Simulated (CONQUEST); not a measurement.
The system is BaAs2Pd2.

```
CELL_PARAMETERS angstrom
4.37614 0.00000 0.00000
0.00000 4.37614 0.00000
0.00000 0.00000 5.78548
ATOMIC_POSITIONS crystal
Ba 0.00000 0.00000 0.00000
Pd 0.50000 0.00000 0.50000
Pd 0.00000 0.50000 0.50000
As 0.50000 0.50000 0.72471
As 0.50000 0.50000 0.27529
```

The cell is a database's computed one.

| Property | Result |
| --- | --- |
| Program | CONQUEST 1.3 |
| Task | single point |
| Functional | PBE |
| Potentials or basis | PseudoDojo NC PBE, DZP, grid cutoff 120 Ha |
| k mesh | 6 × 6 × 5 |
| Occupations | fermi-dirac, width 0.05 eV |
| Spin | no spin polarisation |

On this cell: pressure 5.3 GPa; largest force 1.276 eV/Å; band gap on the k mesh none (metal or under the smearing width).

The same run follows on a disturbed copy (atoms moved at random, drawn with an rms of 0.05 Å):

```
CELL_PARAMETERS angstrom
4.37614 0.00000 0.00000
0.00000 4.37614 0.00000
0.00000 0.00000 5.78548
ATOMIC_POSITIONS crystal
Ba 0.99511 0.99138 0.99706
Pd 0.49872 0.99513 0.49913
Pd 0.00331 0.49995 0.49396
As 0.49578 0.50577 0.72108
As 0.49555 0.50117 0.26447
```

**Question.** What changes?

**Answer.** The energy (extrapolated to zero smearing) moves by -4.1 meV/atom; pressure 4.7 GPa; largest force 1.189 eV/Å; band gap on the k mesh none (metal or under the smearing width).

Forces on the atoms (eV/Å):
```
Ba   0.013  0.171 -0.015
Pd   0.029  0.530 -0.143
Pd  -0.457 -0.080 -0.015
As   0.215 -0.411  1.095
As   0.222 -0.216 -0.939
```

Stress tensor (GPa, compression positive):
```
 4.68  0.03  0.00
 0.03  4.74 -0.19
 0.00 -0.19  4.71
```

Caveats: the basis of atomic orbitals isn't converged, which shifts pressures, moduli and gaps; forces of over 1 eV/Å show positions far from the minimum, so gaps and moduli don't describe the material at rest (some runs).

Timing: of two timed runs behind this (PBE single point), the shorter took 3.4 min of wall time and the longer 3.5 min, on one thread of Intel Xeon Platinum 8488C (Sapphire Rapids). Launch command: `OMP_NUM_THREADS=1 Conquest`. The hosts were shared with other jobs.
